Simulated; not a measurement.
Si2W: stiffness from a series of strains

```yaml
crystal:
  lattice:
    - [-1.60600, 1.60600, 3.94000]
    - [1.60600, -1.60600, 3.94000]
    - [1.60600, 1.60600, -3.94000]
  atoms:
    - { symbol: Si, position: [0.33300, 0.33300, 0.00000] }
    - { symbol: Si, position: [0.66700, 0.66700, 0.00000] }
    - { symbol: W, position: [0.00000, 0.00000, 0.00000] }
```

Atoms are numbered in the order listed.

The cell is COD entry 1010283, as deposited and not checked against the literature; nothing was relaxed. It differs from other determinations.

Spin–orbit coupling is left out, though it moves levels of the heavy atoms by tenths of an eV or more.

Method: DFT, PBE, all-electron LAPW, scalar-relativistic.

Sampling and basis: a Γ-centred 11×11×14 k mesh, Fermi–Dirac smearing of 0.05 eV, basis error target 1 meV/atom, no spin polarisation; this mesh doesn't keep the crystal's whole symmetry, which leaves small spurious terms.

The strain is applied along the Cartesian axes of the cell as listed (the other components stay zero). Fractional coordinates are held (clamped ions).

σ is the change of stress from the unstrained cell, whose pressure is 1.66 GPa (positive in compression); in σ tension is positive, so slopes are stress–strain coefficients at that pressure. In a metal the k mesh adds noise.

Only quantities that a quadratic follows smoothly over the whole series are listed; rougher ones are left out.

```tsv
εzz	σzz (GPa)	σxx (GPa)
-0.0300	-18.41	-3.27
-0.0200	-11.72	-2.13
0.0000	0.00	0.00
0.0100	5.08	0.99
0.0200	9.71	1.95
0.0300	13.93	2.85
```

(1) Fit the series and read off the stiffness at zero strain.

(2) One run, at εzz = -0.0100, is withheld. Predict its row.

## Answers

(1) Least-squares fits y = p0 + p1 x + p2 x² to the rows give σzz (GPa): p1 = 538, p2 = -2500; σxx (GPa): p1 = 102, p2 = -230. So C33 = 538 GPa and C13 = 102 GPa, for these axes.

(2) The fits give -5.65, -1.04; the run gave -5.59, -1.04.

Timing: 7 timed runs behind this (inputs of 3 atoms) took 79 s to 5.9 min of wall time each (median 2.7 min), on one thread of Arm Neoverse V1 or Intel Xeon 6975P-C (Granite Rapids), where recorded. Some hosts were shared, and the program was a development build.
